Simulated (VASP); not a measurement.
Input of a VASP 6.6.1 run:

File POSCAR:

```
NaFeO2
1.0
    1.5090029946      0.8712232851      5.3370547170
   -1.5090029946      0.8712232851      5.3370547170
    0.0000000000     -1.7424465703      5.3370547170
Fe Na O
1 1 2
Direct
    0.5000000000      0.5000000000      0.5000000000
    0.0000000000      0.0000000000      0.0000000000
    0.2348611600      0.2348611600      0.2348611600
    0.7651388400      0.7651388400      0.7651388400
```

The input INCAR.step1:

```
ALGO = Normal
EDIFF = 1E-6
ENCUT = 520
GGA = PE
ISIF = 2
ISMEAR = -1
ISPIN = 2
LASPH = T
LCHARG = T
LDAU = T
LDAUJ = 0 0 0
LDAUL = 2 -1 -1
LDAUPRINT = 1
LDAUTYPE = 2
LDAUU = 6 0 0
LMAXMIX = 4
LREAL = F
LWAVE = F
MAGMOM = 3 0 0 0
NELM = 100
PREC = Accurate
SIGMA = 0.05
```

The input KPOINTS.step1:

```
k-points
0
Gamma
  7 7 7
```

File INCAR.step2:

```
ALGO = Normal
EDIFF = 1E-6
ENCUT = 520
GGA = PE
ICHARG = 11
ISIF = 2
ISMEAR = -5
ISPIN = 2
LASPH = T
LCHARG = F
LDAU = T
LDAUJ = 0 0 0
LDAUL = 2 -1 -1
LDAUPRINT = 1
LDAUTYPE = 2
LDAUU = 6 0 0
LMAXMIX = 4
LORBIT = 11
LREAL = F
LWAVE = F
MAGMOM = 3 0 0 0
NEDOS = 1001
NELM = 100
PREC = Accurate
SIGMA = 0.05
```

File KPOINTS.step2:

```
k-points
0
Gamma
  11 11 11
```

Potentials or basis: VASP PAW PBE potentials, release 64 (Fe, Na_pv, O).

Launch:

```console
$ cat potpaw_PBE.64/Fe/POTCAR potpaw_PBE.64/Na_pv/POTCAR potpaw_PBE.64/O/POTCAR > POTCAR
$ cp INCAR.step1 INCAR
$ cp KPOINTS.step1 KPOINTS
$ mpirun -np 1 vasp_std > vasp.out
$ cp INCAR.step2 INCAR
$ cp KPOINTS.step2 KPOINTS
$ mpirun -np 1 vasp_std > vasp.out
```

Question: Estimate the net moment.

Answer: 5.00 μB per cell.

Question: What does it give for the site moments?

Answer: Fe +4.40; Na +0.01; O +0.26 μB.

States per cell in windows of 1 eV (zero at the valence-band top; states under -8 eV left out):
```
from (eV)    up  down  Fe1_d_up  Fe1_d_down  O3_p_down  O4_p_down  O3_p_up  O4_p_up
     -8.0  4.22  0.00      3.66        0.00       0.00       0.00     0.10     0.10
     -7.0  0.86  0.00      0.80        0.00       0.00       0.00     0.01     0.01
     -6.0  0.00  0.00      0.00        0.00       0.00       0.00     0.00     0.00
     -5.0  0.03  0.37      0.00        0.02       0.08       0.08     0.01     0.01
     -4.0  1.56  1.57      0.17        0.13       0.37       0.37     0.35     0.35
     -3.0  1.04  1.88      0.08        0.39       0.48       0.48     0.29     0.29
     -2.0  1.31  1.60      0.06        0.14       0.48       0.48     0.42     0.42
     -1.0  2.10  0.60      0.34        0.02       0.20       0.20     0.67     0.67
      0.0  0.00  0.00      0.00        0.00       0.00       0.00     0.00     0.00
      1.0  0.00  0.00      0.00        0.00       0.00       0.00     0.00     0.00
      2.0  0.00  1.06      0.00        0.90       0.02       0.02     0.00     0.00
      3.0  0.00  4.04      0.00        3.20       0.25       0.25     0.00     0.00
      4.0  0.02  0.04      0.00        0.03       0.00       0.00     0.00     0.00
      5.0  0.08  0.04      0.00        0.00       0.00       0.00     0.01     0.01
      6.0  0.15  0.10      0.00        0.00       0.01       0.01     0.01     0.01
      7.0  0.33  0.21      0.01        0.01       0.02       0.02     0.03     0.03
```

Caveat: a cell with one magnetic atom can't hold antiferromagnetic order, which such compounds often take. The state reached can hang on the start; a lower one may exist.

Timing: the VASP run behind this (4 atoms in its input) took 7.2 min of wall time on one MPI rank of Intel Xeon 6975P-C (Granite Rapids). The host was shared with other jobs.
